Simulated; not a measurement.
## Response of LuHg to small distortions

```xyz
2
Lattice="3.6070 0.0000 0.0000 0.0000 3.6070 0.0000 0.0000 0.0000 3.6070" Properties=species:S:1:pos:R:3 pbc="T T T"
Lu    1.8035    1.8035    1.8035
Hg    0.0000    0.0000    0.0000
```

Atoms are numbered in the order listed.

The cell is COD entry 1523433, as deposited and not checked against the literature; nothing was relaxed.

No spin–orbit coupling, which matters for the heavy atoms here.

Level of theory: DFT, PBE, all-electron LAPW, scalar-relativistic.

Numerical set-up: a Γ-centred 11×11×11 k mesh, Fermi–Dirac smearing of 0.08 eV, basis error target 1 meV/atom, no spin polarisation.

The unchanged cell is at 2.95 GPa, so energy changes include a term −P ΔV where the volume moves.

In a metal, stresses and small energies carry noise from the k mesh.

x, y and z are the Cartesian axes of the cell as listed; fractional coordinates follow a strain, and an engineering shear is twice the off-diagonal strain component.

With x and y strained by -1.5 %, z held: energy change +19 meV/atom; stress change (xx, yy, zz, yz, xz, xy) 2.90, 2.90, 2.42, 0.00, 0.00, 0.00 GPa, compression positive.

**Question.** With this change (z strained by +2 % at fixed volume), what becomes of the energy and stress?

**Answer.** Energy change +1 meV/atom; stress change (xx, yy, zz, yz, xz, xy) 0.30, 0.30, -0.62, 0.00, 0.00, 0.00 GPa, compression positive.

**Question.** With this change (atom 2 (Hg) moved by (0.1414, 0.1414, 0.0000) Å), what becomes of the energy and stress and forces?

**Answer.** Energy change +28 meV/atom; stress change (xx, yy, zz, yz, xz, xy) 0.73, 0.73, 1.05, 0.00, 0.00, 0.86 GPa, compression positive; change of the force on Hg2 (-0.407, -0.407, 0.000) eV/Å.

**Question.** What force constant does this one finite step give for Hg2 along its displacement (all its periodic images move with it)?

**Answer.** k = −ΔF·u/|u|² = 2.87 eV/Å², so the force pulls the atom back.

Run times: 4 timed runs behind this (inputs of 2 atoms) took 19 s to 3.8 min of wall time each, on one thread (processor not recorded). The program was a development build.
